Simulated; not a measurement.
BPO4:

```
CELL_PARAMETERS angstrom
-2.16600 2.16600 3.32000
2.16600 -2.16600 3.32000
2.16600 2.16600 -3.32000
ATOMIC_POSITIONS crystal
P 0.00000 0.00000 0.00000
O 0.00700 0.60900 0.87800
O 0.87100 0.99300 0.60200
O 0.73100 0.12900 0.12200
O 0.39100 0.26900 0.39800
B 0.75000 0.25000 0.50000
```

| Item | Value |
| --- | --- |
| Program | unnamed code |
| Task | relaxation of cell and atoms |
| Functional | PBEsol |
| Potentials or basis | built-in PAW |
| Cutoff | 420 eV (not typed: the program's choice for these potentials) |
| k mesh | 9 × 9 × 9 |
| Occupations | fermi-dirac, width 0.05 eV |
| Spin | no spin polarisation |

At the start: volume 10.38 Å³/atom.

Problem. How do energy, volume and symmetry change on relaxing?

Solution. It ends after 9 steps and the volume is 10.64 Å³/atom (+2.5 %); space group I-4 (No. 82, to 0.05 Å).

Step by step:
| step | energy change (eV) | largest force (eV/Å) | volume (Å³) |
| --- | --- | --- | --- |
| 1 | 0.0000 | 1.3135 | 62.30 |
| 2 | -0.0540 | 0.5623 | 63.32 |
| 3 | -0.0649 | 0.1063 | 63.89 |
| 4 | -0.0687 | 0.0490 | 63.56 |
| 5 | -0.0694 | 0.0218 | 63.52 |
| 6 | -0.0690 | 0.0054 | 63.63 |
| 7 | -0.0766 | 0.0058 | 63.63 |
| 8 | -0.0757 | 0.0040 | 63.85 |
| 9 | -0.0769 | 0.0040 | 63.85 |

Final structure:
```
CELL_PARAMETERS angstrom
-2.18835 2.18835 3.33311
2.18835 -2.18835 3.33311
2.18835 2.18835 -3.33311
ATOMIC_POSITIONS crystal
P 0.00000 0.00000 0.00000
O 0.01099 0.61371 0.87870
O 0.86770 0.98901 0.60272
O 0.73502 0.13230 0.12130
O 0.38629 0.26498 0.39728
B 0.75000 0.25000 0.50000
```

Caveat: the plane-wave basis is chosen anew once the cell has moved, so the energies of steps on either side of that aren't comparable; the pressure holds a Pulay correction of +0.8 GPa for the finite cutoff; the PAW data sets come from PBE, with cores solved anew for the run's functional, which leaves a small shift of forces and pressure.

The PBEsol cell relaxation behind this (6 atoms in its input) took 2.6 min on 2 threads of Intel Xeon at 2.5 GHz (Skylake/Cascade Lake), with a peak memory of 0.5 GiB. Launch command: `dft run input.yaml --threads 2 --pin off --max-ram 5632MiB --backend cpu --events-out ev --progress --plain --runs-dir out`. The host was shared, so the time is rough. The program was a development build.
